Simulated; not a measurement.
# Mg2Ge (Fm-3m): equation of state

How stiff is Mg2Ge in PBEsol, and what volume does it want? The cell is scaled to several volumes.

Everything below comes from runs of the program. Logs are shortened: lines on timing, memory, paths and dates and some standing lists are left out, and cuts for length are marked.

### 1 The structure

The structure is cubic, space group Fm-3m (No. 225). The conventional cell has a = 6.378 Å, b = 6.378 Å, c = 6.378 Å, α = 90.00°, β = 90.00°, γ = 90.00°. Around Ge (site symmetry m-3m) lie 8 Mg at 2.76 Å. Mg (site symmetry -43m) is surrounded by 4 Ge at 2.76 Å.

### 2 Equation of state, PBEsol

Potentials or basis: all-electron LAPW, scalar-relativistic.

This step only gathers the single runs of the series.

What came out:

| Property | Result |
| --- | --- |
| Equilibrium volume | 21.46 Å³/atom |
| Bulk modulus | 53 GPa |
| Pressure derivative of the bulk modulus | 4.1 |

Energy against volume, from the lowest point:
| volume (Å³/atom) | energy (meV/atom) |
| --- | --- |
| 20.324 | 10.64 |
| 20.756 | 3.81 |
| 21.188 | 0.38 |
| 21.621 | 0.00 |
| 22.053 | 2.40 |
| 22.486 | 7.30 |
| 22.918 | 14.44 |

The PBEsol equation of state behind this (3 atoms in its input) took 19 s of wall time on 2 threads of Arm Neoverse V2. The host was shared, so the time is rough. The program was a development build.
